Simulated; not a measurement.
Tuning gaps by epitaxial strain

Plane-wave DFT, PBEsol, scalar-relativistic PAW potentials, cutoff 420 eV, no spin-orbit coupling; no spin polarisation. Equal strain along a and b of the conventional cell, c and the atoms relaxed; gaps sought over the whole zone.

| crystal | strain: gap (eV) |
| --- | --- |
| BP (F-43m) | -4.5 %: 0.493; -3.0 %: 0.706; -1.5 %: 0.913; +0.0 %: 1.113; +1.5 %: 0.817; +3.0 %: 0.536; +4.5 %: 0.267 |
| TiPbO₃ (P4mm) | -3.0 %: 1.765; -2.0 %: 1.747; -1.0 %: 1.724; +0.0 %: 1.698; +1.0 %: 1.681; +2.0 %: 1.677; +3.0 %: 1.678 |
| ZnO (P6_3mc) | -6.0 %: 0.588; -4.0 %: 0.633; -2.0 %: 0.672; +0.0 %: 0.704; +2.0 %: 0.723; +4.0 %: 0.731; +6.0 %: 0.748 |
| Cu₂O (Pn-3m) | -3.0 %: 0.494; -2.0 %: 0.520; -1.0 %: 0.542; +0.0 %: 0.561; +1.0 %: 0.509; +2.0 %: 0.460; +3.0 %: 0.414 |

Problem. What are the slopes on either side of zero strain, and why can they differ?

Solution. BP (F-43m) +133 and -197; TiPbO₃ (P4mm) -26 and -17; ZnO (P6_3mc) +16 and +10; Cu₂O (Pn-3m) +19 and -52 meV per % (over the first step on the compressive side, then on the tensile side; a positive slope means the gap grows as the plane is stretched). The slope drops from the first side to the second in BP (F-43m), Cu₂O (Pn-3m). The gap is the smallest distance between any valence top and conduction valley, so its slope drops where another pair takes over. In BP (F-43m), Cu₂O (Pn-3m) the shear part of the strain lowers the cubic symmetry and splits a degenerate band edge or a set of equal valleys, and whichever member moves into the gap sets it on each side of zero. Relaxations kept the strained cell's symmetry, so distortions at large strain weren't sought, and coherent films seldom hold more than 2 to 3 %. Splitting by shear is how strain cuts scattering and transport mass in Si and Ge channels; masses under strain weren't computed. The slope of one pair of band edges is as a rule more reliable than the Kohn–Sham gap, while the strain at which pairs cross shifts with the functional.

Spin-orbit coupling, left out, matters for the members with heavy elements.

Cost: about 42 core-minutes for the runs cited, on Arm Neoverse V2, Intel Xeon Processor @ 2.70GHz, Arm Neoverse V1 (shared hosts).